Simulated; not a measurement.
Levels of theory for K2CO3 (C2/c)

All numbers come from a PAW code. (Simulation; spin polarisation is off.)

Structure: a 12-atom cell of K2CO3 (C2/c) from a materials database, at its r2SCAN minimum. Space group C2/c (No. 15), monoclinic; a = 5.592 Å, b = 10.030 Å, c = 6.750 Å, β = 100.8° in the conventional setting, 15.49 Å³ an atom. Around K lie 8 O at 2.82–2.99 Å; around K lie 6 O at 2.63–2.73 Å; around C lie 3 O at 1.29 Å; around O lie 1 C at 1.29 Å and 5 K at 2.63–2.99 Å; around O lie 1 C at 1.29 Å and 4 K at 2.65–2.82 Å.

Gaps on the r2SCAN cell, each the least over its mesh and the special points:
```json
{"level": "PBE", "k mesh": "6×6×4", "gap (eV)": "4.07", "kind": "direct", "edges": "Γ", "least direct gap (eV)": "4.07"}
{"level": "r2SCAN", "k mesh": "6×6×4", "gap (eV)": "4.61", "kind": "direct", "edges": "Γ", "least direct gap (eV)": "4.61"}
{"level": "HSE06", "k mesh": "4×4×2", "gap (eV)": "5.80", "kind": "direct", "edges": "Γ", "least direct gap (eV)": "5.80"}
{"level": "PBE0", "k mesh": "4×4×2", "gap (eV)": "6.56", "kind": "direct", "edges": "Γ", "least direct gap (eV)": "6.56"}
```
PBE: smearing of 0.02 eV; the others have fixed occupations.
Wave cutoffs: 420 eV, 500 eV (r2SCAN).

With HSE06 the gap is 5.80 eV and direct, at Γ.

r2SCAN covers 32 % of the step from PBE to HSE06. All these functionals give a gap of the same kind, direct.

r2SCAN (ground state on 4×4×4): The clamped-ion dielectric constant comes out as a tensor with principal values 2.05, 2.41, 2.42. Born charges, averaged over directions: K +1.15 to +1.24, C +2.03, O -1.48 e. The program notes that the ground state's band table doesn't vouch for all the bands that the response reads.

The meshes of the hybrids are coarse, so their gaps aren't converged to the digits shown.

Run times: 7 timed runs behind this (inputs of 12 atoms) needed 6.7 to 45 s of wall time each (median 30 s), on one NVIDIA H100 GPU, with 2 threads of AMD EPYC 7R13 (Zen 3). Of these: PBE band structure, 6.7 s; r2SCAN single point, 8.2 s; PBE0 single point, 28 s; r2SCAN relaxation, 30 s; PBE relaxation, 37 s; HSE06 single point, 45 s. The times give a sense of scale, and aren't a controlled comparison. The hosts were shared, so the times are rough. The program was a development build.
